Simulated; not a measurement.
Runs of the program on Sn2Ir. It takes space group Fm-3m (No. 225, cubic). The conventional cell has a = 6.338 Å, b = 6.338 Å, c = 6.338 Å, α = 90.00°, β = 90.00°, γ = 90.00°. Around Ir (site symmetry m-3m) lie 8 Sn at 2.74 Å. Sn (site symmetry -43m) has 4 Ir at 2.74 Å as nearest neighbours.

| task | level | cell | cutoff (eV) | basis error allowed | gap on the mesh (eV) | pressure (GPa) | V0 of scaled cells (Å³/atom) | B0 (GPa) |
| --- | --- | --- | --- | --- | --- | --- | --- | --- |
| single point | PBEsol | atoms moved at random, drawn with an rms of 0.05 Å | 286 | 0.001 eV/atom | none | 0.5 | - | - |
| equation of state | PBEsol | as given | - | 0.002 eV/atom | - | - | 21.25 | 127 |
| equation of state | PBEsol | as given | - | 0.001 eV/atom | - | - | 21.25 | 127 |
| equation of state | r2SCAN | as given | - | 0.002 eV/atom | - | - | 21.46 | 133 |
| single point | PBEsol | as given | 273 | 0.001 eV/atom | none | 0.2 | - | - |
| equation of state | LDA | as given | - | 0.002 eV/atom | - | - | (a) | (b) |

Alike in all rows: potentials or basis all-electron LAPW, scalar-relativistic; no spin polarisation; k mesh 7 × 7 × 7; smearing fermi-dirac 0.05 eV.

Q: Fill in the values left out.

A: (a) 20.81; (b) 134.

A k mesh can miss the band edges, and the runs leave out spin-orbit coupling on Ir, Sn.

A gap of «none» marks a metal or a gap under the smearing width.

Wall time of the runs with 3 atoms in the input: LDA equation of state, 53 s; PBEsol equation of state (2 runs), 55 to 77 s each; r2SCAN equation of state, 76 s; PBEsol single point (2 runs), 11 s to 2.9 min each. They ran on 2 threads of Arm Neoverse V1 or Arm Neoverse V2. This isn't a like-for-like benchmark. The hosts were shared, and the program was a development build.
